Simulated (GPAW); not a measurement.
# CrN (P-6m2) in GPAW: notebook

The runs below take CrN through relaxation of cell and atoms, with PBEsol.

Everything below comes from runs of GPAW 26.7.0. Logs are shortened: lines on timing, memory, paths and dates and some standing lists are left out, and cuts for length are marked. The log counts tension as positive stress, the text compression.

**1. Starting point**

It takes space group P-6m2 (No. 187, hexagonal). Conventional cell: a = 2.672 Å, b = 2.672 Å, c = 2.579 Å, α = 90.00°, β = 90.00°, γ = 120.00°. Cr (site symmetry -6m2) has 6 N at 2.01 Å as nearest neighbours. N (site symmetry -6m2) has 6 Cr at 2.01 Å as nearest neighbours.

The cell comes from a database or a generator and needn't be the stable form of this composition.

**2. Relaxation of cell and atoms, PBEsol, collinear spin, ferromagnetic start**

run.py reads:

```python
from ase import Atoms
from ase.filters import FrechetCellFilter
from ase.io import write
from ase.optimize import BFGS
from gpaw import GPAW, PW, setup_paths

setup_paths.insert(0, '.')

atoms = Atoms(['Cr', 'N'],
              cell=[[2.6717856673, 0.0, 0.0],
                    [-1.3358928337, 2.3138342614, 0.0],
                    [0.0, 0.0, 2.57894308]],
              scaled_positions=[[0.6666666667, 0.3333333333, 0.5],
                                [0.3333333333, 0.6666666667, 0.0]],
              pbc=True)
atoms.set_initial_magnetic_moments([3.0, 0.0])

calc = GPAW(mode=PW(800),
            xc='PBEsol',
            kpts={'size': (8, 8, 7), 'gamma': True},
            occupations={'name': 'fermi-dirac', 'width': 0.05},
            nbands=15,
            convergence={'density': 1e-05, 'forces': 0.0001},
            maxiter=150,
            txt='gpaw.txt')
atoms.calc = calc
opt = BFGS(FrechetCellFilter(atoms), trajectory='relax.traj', logfile='-')
done = opt.run(fmax=0.02, steps=60)
calc.write('gs.gpw')
write('result.traj', atoms)
print('Converged:', done)
print('Cell:', atoms.cell.cellpar().round(4))
print('Volume:', round(atoms.get_volume(), 4))
print(atoms.get_scaled_positions().round(5))
```

Potentials or basis: PAW data sets generated in the run's folder for this functional, pw.

Launch:

```console
gpaw-setup -f PBEsol Cr N
OMP_NUM_THREADS=1 python run.py
```

gpaw.txt:

```text
__  _  _
 | _ |_)|_||  |
 |__||  | ||/\| - 26.7.0

Input parameters:
  mode=PW(ecut=800.0),
  convergence={'density': 1e-05, 'forces': 0.0001},
  kpts=MonkhorstPack(size=(8, 8, 7), gamma=True),
  maxiter=150,
  nbands=15,
  occupations=Occupations(name='fermi-dirac', width=0.05),
  xc=XC(name='PBEsol')

Diagonalizing LCAO Hamiltonian
Converting LCAO to pw mode

          Cr
        N

Atoms  # Å, Bohr magnetons
|   | symbol |         x |        y |        z |    initial magnetic moments |
|---|--------|-----------|----------|----------|-----------------------------|
| 0 |     Cr |  1.335893 | 0.771278 | 1.289472 | ( 0.0000,  0.0000,  3.0000) |
| 1 |      N | -0.000000 | 1.542556 | 0.000000 | ( 0.0000,  0.0000,  0.0000) |

Unit cell  # Å
| periodic |         x |        y |        z |  lengths |     angles |
|----------|-----------|----------|----------|----------|------------|
|      yes |  2.671786 | 0.000000 | 0.000000 | 2.671786 |  90.000000 |
|      yes | -1.335893 | 2.313834 | 0.000000 | 2.671786 |  90.000000 |
|      yes |  0.000000 | 0.000000 | 2.578943 | 2.578943 | 120.000000 |

Number of symmetries: 12
Symmetry operations  # r_c * U_cc + t_c -> r_c
|    | kind |            matrix            |
|----|------|------------------------------|
|  0 |  σ   |  1, 1, 0,  0,-1, 0,  0, 0, 1 |
|  1 |  C2  |  1, 1, 0,  0,-1, 0,  0, 0,-1 |
|  2 |  E   |  1, 0, 0,  0, 1, 0,  0, 0, 1 |
|  3 |  σ   |  1, 0, 0,  0, 1, 0,  0, 0,-1 |
|  4 |  C3  |  0, 1, 0, -1,-1, 0,  0, 0, 1 |
|  5 |  S3  |  0, 1, 0, -1,-1, 0,  0, 0,-1 |
|  6 |  σ   |  0,-1, 0, -1, 0, 0,  0, 0, 1 |
|  7 |  C2  |  0,-1, 0, -1, 0, 0,  0, 0,-1 |
|  8 |  σ   | -1, 0, 0,  1, 1, 0,  0, 0, 1 |
[... 202 lines left out ...]
No gap
No difference between direct/indirect transitions

Stress tensor  # eV/Ang^3
|        x |        y |        z |
|----------|----------|----------|
| 0.029302 | 0.000000 | 0.000000 |
| 0.000000 | 0.029302 | 0.000000 |
| 0.000000 | 0.000000 | 0.000919 |

Forces  # eV/Ang
|        x |       y |       z |
|----------|---------|---------|
|  0.00000 | 0.00000 | 0.00000 |  # Cr   0
| -0.00000 | 0.00000 | 0.00000 |  # N    1

Interpolating wave functions to new cell

          Cr
        N

Atoms  # Å, Bohr magnetons
|   | symbol |         x |        y |        z |    initial magnetic moments |
|---|--------|-----------|----------|----------|-----------------------------|
| 0 |     Cr |  1.333666 | 0.769992 | 1.289404 | ( 0.0000,  0.0000,  0.0000) |
| 1 |      N | -0.000000 | 1.539985 | 0.000000 | ( 0.0000,  0.0000, -0.0000) |

Unit cell  # Å
| periodic |         x |         y |        z |  lengths |     angles |
|----------|-----------|-----------|----------|----------|------------|
|      yes |  2.667332 | -0.000000 | 0.000000 | 2.667332 |  90.000000 |
|      yes | -1.333666 |  2.309977 | 0.000000 | 2.667332 |  90.000000 |
|      yes |  0.000000 |  0.000000 | 2.578808 | 2.578808 | 120.000000 |

Number of symmetries: 12
Symmetry operations  # r_c * U_cc + t_c -> r_c
|    | kind |            matrix            |
|----|------|------------------------------|
|  0 |  σ   |  1, 1, 0,  0,-1, 0,  0, 0, 1 |
|  1 |  C2  |  1, 1, 0,  0,-1, 0,  0, 0,-1 |
|  2 |  E   |  1, 0, 0,  0, 1, 0,  0, 0, 1 |
|  3 |  σ   |  1, 0, 0,  0, 1, 0,  0, 0,-1 |
|  4 |  C3  |  0, 1, 0, -1,-1, 0,  0, 0, 1 |
|  5 |  S3  |  0, 1, 0, -1,-1, 0,  0, 0,-1 |
|  6 |  σ   |  0,-1, 0, -1, 0, 0,  0, 0, 1 |
|  7 |  C2  |  0,-1, 0, -1, 0, 0,  0, 0,-1 |
|  8 |  σ   | -1, 0, 0,  1, 1, 0,  0, 0, 1 |
[... 198 lines left out ...]
Stress tensor  # eV/Ang^3
|        x |        y |         z |
|----------|----------|-----------|
| 0.019998 | 0.000000 |  0.000000 |
| 0.000000 | 0.019998 |  0.000000 |
| 0.000000 | 0.000000 | -0.003216 |

Forces  # eV/Ang
|       x |        y |       z |
|---------|----------|---------|
| 0.00000 | -0.00000 | 0.00000 |  # Cr   0
| 0.00000 |  0.00000 | 0.00000 |  # N    1

Interpolating wave functions to new cell

          Cr
        N

Atoms  # Å, Bohr magnetons
|   | symbol |         x |        y |        z |    initial magnetic moments |
|---|--------|-----------|----------|----------|-----------------------------|
| 0 |     Cr |  1.328789 | 0.767177 | 1.290130 | ( 0.0000,  0.0000,  0.0000) |
| 1 |      N | -0.000000 | 1.534354 | 0.000000 | ( 0.0000,  0.0000, -0.0000) |

Unit cell  # Å
| periodic |         x |         y |        z |  lengths |     angles |
|----------|-----------|-----------|----------|----------|------------|
|      yes |  2.657578 | -0.000000 | 0.000000 | 2.657578 |  90.000000 |
|      yes | -1.328789 |  2.301530 | 0.000000 | 2.657578 |  90.000000 |
|      yes | -0.000000 |  0.000000 | 2.580260 | 2.580260 | 120.000000 |

Number of symmetries: 12
Symmetry operations  # r_c * U_cc + t_c -> r_c
|    | kind |            matrix            |
|----|------|------------------------------|
|  0 |  σ   |  1, 1, 0,  0,-1, 0,  0, 0, 1 |
|  1 |  C2  |  1, 1, 0,  0,-1, 0,  0, 0,-1 |
|  2 |  E   |  1, 0, 0,  0, 1, 0,  0, 0, 1 |
|  3 |  σ   |  1, 0, 0,  0, 1, 0,  0, 0,-1 |
|  4 |  C3  |  0, 1, 0, -1,-1, 0,  0, 0, 1 |
|  5 |  S3  |  0, 1, 0, -1,-1, 0,  0, 0,-1 |
|  6 |  σ   |  0,-1, 0, -1, 0, 0,  0, 0, 1 |
|  7 |  C2  |  0,-1, 0, -1, 0, 0,  0, 0,-1 |
|  8 |  σ   | -1, 0, 0,  1, 1, 0,  0, 0, 1 |
[... 196 lines left out ...]
No gap
No difference between direct/indirect transitions

Stress tensor  # eV/Ang^3
|         x |         y |         z |
|-----------|-----------|-----------|
| -0.000162 | -0.000000 |  0.000000 |
| -0.000000 | -0.000162 |  0.000000 |
|  0.000000 |  0.000000 | -0.008130 |

Forces  # eV/Ang
|       x |        y |       z |
|---------|----------|---------|
| 0.00000 | -0.00000 | 0.00000 |  # Cr   0
| 0.00000 | -0.00000 | 0.00000 |  # N    1

Interpolating wave functions to new cell

          Cr
        N

Atoms  # Å, Bohr magnetons
|   | symbol |         x |        y |        z |    initial magnetic moments |
|---|--------|-----------|----------|----------|-----------------------------|
| 0 |     Cr |  1.328602 | 0.767069 | 1.290742 | ( 0.0000,  0.0000,  0.0000) |
| 1 |      N | -0.000000 | 1.534138 | 0.000000 | ( 0.0000,  0.0000, -0.0000) |

Unit cell  # Å
| periodic |         x |         y |         z |  lengths |     angles |
|----------|-----------|-----------|-----------|----------|------------|
|      yes |  2.657205 | -0.000000 |  0.000000 | 2.657205 |  90.000000 |
|      yes | -1.328602 |  2.301207 | -0.000000 | 2.657205 |  90.000000 |
|      yes | -0.000000 |  0.000000 |  2.581484 | 2.581484 | 120.000000 |

Number of symmetries: 12
Symmetry operations  # r_c * U_cc + t_c -> r_c
|    | kind |            matrix            |
|----|------|------------------------------|
|  0 |  σ   |  1, 1, 0,  0,-1, 0,  0, 0, 1 |
|  1 |  C2  |  1, 1, 0,  0,-1, 0,  0, 0,-1 |
|  2 |  E   |  1, 0, 0,  0, 1, 0,  0, 0, 1 |
|  3 |  σ   |  1, 0, 0,  0, 1, 0,  0, 0,-1 |
|  4 |  C3  |  0, 1, 0, -1,-1, 0,  0, 0, 1 |
|  5 |  S3  |  0, 1, 0, -1,-1, 0,  0, 0,-1 |
|  6 |  σ   |  0,-1, 0, -1, 0, 0,  0, 0, 1 |
|  7 |  C2  |  0,-1, 0, -1, 0, 0,  0, 0,-1 |
|  8 |  σ   | -1, 0, 0,  1, 1, 0,  0, 0, 1 |
[... 194 lines left out ...]
No gap
No difference between direct/indirect transitions

Stress tensor  # eV/Ang^3
|         x |         y |         z |
|-----------|-----------|-----------|
| -0.000422 | -0.000000 |  0.000000 |
| -0.000000 | -0.000422 |  0.000000 |
|  0.000000 |  0.000000 | -0.005482 |

Forces  # eV/Ang
|       x |       y |       z |
|---------|---------|---------|
| 0.00000 | 0.00000 | 0.00000 |  # Cr   0
| 0.00000 | 0.00000 | 0.00000 |  # N    1

Interpolating wave functions to new cell

          Cr

        N

Atoms  # Å, Bohr magnetons
|   | symbol |         x |        y |        z |    initial magnetic moments |
|---|--------|-----------|----------|----------|-----------------------------|
| 0 |     Cr |  1.328448 | 0.766980 | 1.291924 | ( 0.0000,  0.0000,  0.0000) |
| 1 |      N | -0.000000 | 1.533960 | 0.000000 | ( 0.0000,  0.0000, -0.0000) |

Unit cell  # Å
| periodic |         x |         y |         z |  lengths |     angles |
|----------|-----------|-----------|-----------|----------|------------|
|      yes |  2.656896 | -0.000000 |  0.000000 | 2.656896 |  90.000000 |
|      yes | -1.328448 |  2.300940 | -0.000000 | 2.656896 |  90.000000 |
|      yes | -0.000000 |  0.000000 |  2.583847 | 2.583847 | 120.000000 |

Number of symmetries: 12
Symmetry operations  # r_c * U_cc + t_c -> r_c
|    | kind |            matrix            |
|----|------|------------------------------|
|  0 |  σ   |  1, 1, 0,  0,-1, 0,  0, 0, 1 |
|  1 |  C2  |  1, 1, 0,  0,-1, 0,  0, 0,-1 |
|  2 |  E   |  1, 0, 0,  0, 1, 0,  0, 0, 1 |
|  3 |  σ   |  1, 0, 0,  0, 1, 0,  0, 0,-1 |
|  4 |  C3  |  0, 1, 0, -1,-1, 0,  0, 0, 1 |
|  5 |  S3  |  0, 1, 0, -1,-1, 0,  0, 0,-1 |
|  6 |  σ   |  0,-1, 0, -1, 0, 0,  0, 0, 1 |
|  7 |  C2  |  0,-1, 0, -1, 0, 0,  0, 0,-1 |
|  8 |  σ   | -1, 0, 0,  1, 1, 0,  0, 0, 1 |
[... 195 lines left out ...]
No gap
No difference between direct/indirect transitions

Stress tensor  # eV/Ang^3
|         x |         y |        z |
|-----------|-----------|----------|
| -0.000037 | -0.000000 | 0.000000 |
| -0.000000 | -0.000037 | 0.000000 |
|  0.000000 |  0.000000 | 0.000002 |

Forces  # eV/Ang
|        x |       y |       z |
|----------|---------|---------|
| -0.00000 | 0.00000 | 0.00000 |  # Cr   0
|  0.00000 | 0.00000 | 0.00000 |  # N    1

# Writing to gs.gpw (mode='')
```

Run time: 44 s. Hardware: 1 thread of AMD EPYC 9R45 (Zen 5), shared host; peak memory 0.22 GiB.

What came out:

- Free energy: -20.0775 eV
- Relaxed volume: 7.90 Å³/atom
- Relaxed cell: a = 2.657 Å, b = 2.657 Å, c = 2.584 Å, α = 90.00°, β = 90.00°, γ = 120.00°
- Space group after relaxing (to 0.05 Å): P-6m2 (No. 187)
- Energy gained by relaxing: 0.8 meV/atom
- Ionic steps: 5
- Pressure after relaxing: 0.0 GPa
- Band gap on the k mesh: none (metal or under the smearing width)
- Net moment: 0.00 μB per cell

The path:
| step | energy change (eV) | largest force (eV/Å) | pressure (GPa) | volume (Å³) |
| --- | --- | --- | --- | --- |
| 1 | 0.0000 | 0.0000 | -3.18 | 15.94 |
| 2 | -0.0010 | 0.0000 | -1.96 | 15.89 |
| 3 | -0.0014 | 0.0000 | 0.45 | 15.78 |
| 4 | -0.0015 | 0.0000 | 0.34 | 15.79 |
| 5 | -0.0016 | 0.0000 | 0.00 | 15.80 |

Final structure:
```
Cr N
1.0
     2.65690    0.00000    0.00000
    -1.32845    2.30094    0.00000
     0.00000    0.00000    2.58385
Cr N
1 1
Direct
  0.66667 0.33333 0.50000
  0.33333 0.66667 0.00000
```

Caveat: each step starts from the last one's moments, so a moment once lost doesn't come back; the starting moments collapsed, and a magnetic state may lie lower; the real-space grid changes only in steps as the cell moves. With open d or f shells a metallic result of PBEsol can be an artefact of self-interaction; +U or a hybrid may open a gap.

**3. Relaxation of cell and atoms, PBEsol, collinear spin, ferromagnetic start, target pressure 2 GPa, at which the enthalpy is minimised**

Edit run.py of step 2 so:

```diff
@@ -4,2 +4,3 @@
 from ase.optimize import BFGS
+from ase.units import GPa
 from gpaw import GPAW, PW, setup_paths
@@ -26,3 +27,3 @@
 atoms.calc = calc
-opt = BFGS(FrechetCellFilter(atoms), trajectory='relax.traj', logfile='-')
+opt = BFGS(FrechetCellFilter(atoms, scalar_pressure=2 * GPa), trajectory='relax.traj', logfile='-')
 done = opt.run(fmax=0.02, steps=60)
```

Potentials or basis: PAW data sets generated in the run's folder for this functional, pw.

Launch:

```console
gpaw-setup -f PBEsol Cr N
OMP_NUM_THREADS=1 python run.py
```

It took 43 s on 1 thread of AMD EPYC 9R45 (Zen 5), shared host; peak memory 0.22 GiB.

The run converged. Its results:

| Property | Result |
| --- | --- |
| Free energy | -20.0764 eV |
| Relaxed volume | 7.86 Å³/atom |
| Relaxed cell | a = 2.652 Å, b = 2.652 Å, c = 2.581 Å, α = 90.00°, β = 90.00°, γ = 120.00° |
| Space group after relaxing (to 0.05 Å) | P-6m2 (No. 187) |
| Energy change on relaxing (the enthalpy is what falls) | -0.3 meV/atom |
| Ionic steps | 5 |
| Pressure after relaxing | 2.0 GPa |
| Band gap on the k mesh | none (metal or under the smearing width) |
| Net moment | 0.00 μB per cell |

The path:
```
step  energy change (eV)  largest force (eV/Å)  pressure (GPa)  volume (Å³)
   1              0.0000                0.0000           -3.18        15.94
   2             -0.0009                0.0000           -1.13        15.86
   3             -0.0001                0.0000            2.48        15.70
   4             -0.0003                0.0000            2.37        15.71
   5             -0.0006                0.0000            2.00        15.72
```

Final structure:
```
Cr N
1.0
     2.65193    0.00000    0.00000
    -1.32597    2.29664    0.00000
     0.00000    0.00000    2.58054
Cr N
1 1
Direct
  0.66667 0.33333 0.50000
  0.33333 0.66667 0.00000
```

Levels at points of the mesh, in eV from the Fermi level:
Spin up:
```csv
k point,band 4,band 5,band 6,band 7,band 8,band 9
"(0.00, 0.00, 0.00)",-4.21,-2.64,0.21,0.21,2.35,2.35
"(0.50, 0.50, 0.00)",-3.74,-3.23,-0.19,1.13,1.29,3.33
```
Spin down:
```tsv
k point	band 3	band 4	band 5	band 6	band 7	band 8	band 9	band 10
(0.00, 0.00, 0.00)	-4.63	-4.21	-2.64	0.21	0.21	2.35	2.35	6.22
(0.50, 0.50, 0.00)	-5.09	-3.74	-3.23	-0.19	1.13	1.29	3.33	9.07
```

Caveat: each step starts from the last one's moments, so a moment once lost doesn't come back; the starting moments collapsed, and a magnetic state may lie lower; the real-space grid changes only in steps as the cell moves. With open d or f shells a metallic result of PBEsol can be an artefact of self-interaction; +U or a hybrid may open a gap.

(Part 1 of 2 ends here.)
